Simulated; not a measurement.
Runs of the program on BN. Symmetry: Fmm2, No. 42, orthorhombic system. Conventional cell: a = 2.503 Å, b = 6.991 Å, c = 4.332 Å, α = 90.00°, β = 90.00°, γ = 90.00°. Around N (site symmetry mm2) lie 3 B at 1.44 Å. Around B (site symmetry mm2) lie 3 N at 1.44 Å. Measurements of this composition are mostly on another form, of space group No. 194.

```tsv
task	level	cell	cutoff (eV)	basis error allowed	gap on the mesh (eV)	pressure (GPa)	largest force (eV/Å)
single point	PBE	atoms moved at random, drawn with an rms of 0.05 Å	541	0.001 eV/atom	3.72	3.6	1.60
band structure	PBEsol	as given	525	0.001 eV/atom	3.80	(a)	0.01
single point	PBE	as given	525	0.001 eV/atom	3.90	(b)	0.01
band structure	r2SCAN	as given	525	0.001 eV/atom	4.38	-0.5	0.01
```

Alike in all rows: potentials or basis all-electron LAPW, scalar-relativistic; no spin polarisation; k mesh 13 × 13 × 13; smearing fermi-dirac 0.05 eV.

Question: Fill in the values left out.

Answer: (a) 0.5; (b) 3.2.

Caveats: an odd mesh through Γ misses points on the zone boundary, where band edges often lie (some runs); the mesh misses the band edges, which the band path finds closer together (some runs).

Timing: 4 timed runs behind this (inputs of 2 atoms) took 61 s to 3.2 min of wall time each, on one thread of Arm Neoverse V1 or Intel Xeon Platinum 8259CL (Skylake/Cascade Lake). The hosts were shared, and the program was a development build.
